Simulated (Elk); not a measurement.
The system is MgSe.

```xyz
2
Lattice="0.0000 2.9689 2.9689 2.9689 0.0000 2.9689 2.9689 2.9689 0.0000" Properties=species:S:1:pos:R:3 pbc="T T T"
Se    4.4534    4.4534    4.4534
Mg    0.0000    0.0000    0.0000
```

The cell comes from a database or a generator and needn't be the stable form of this composition.

Base run:

| Property | Result |
| --- | --- |
| Program | Elk 11.2.3 (patched build) |
| Functional | PBEsol |
| Potentials or basis | APW+lo |
| rgkmax | 8 |
| k mesh | 8 × 8 × 8 |
| Occupations | fermi-dirac, width 0.05 eV |
| Spin | no spin polarisation |

Its results: band gap on the k mesh 2.52 eV, direct.

Task: The run is repeated on the same cell with these changes: functional from PBEsol to LDA. What comes out?

Result: Band gap on the k mesh 2.40 eV, direct.

Not every run made on this cell is shown here.

Wall time of the runs with 2 atoms in the input: LDA band structure, 33 s; PBEsol band structure, 33 s. They ran on 2 threads of Arm Neoverse V1. Launch command: `OMP_NUM_THREADS=2 elk`. This isn't a like-for-like benchmark. The hosts were shared with other jobs.
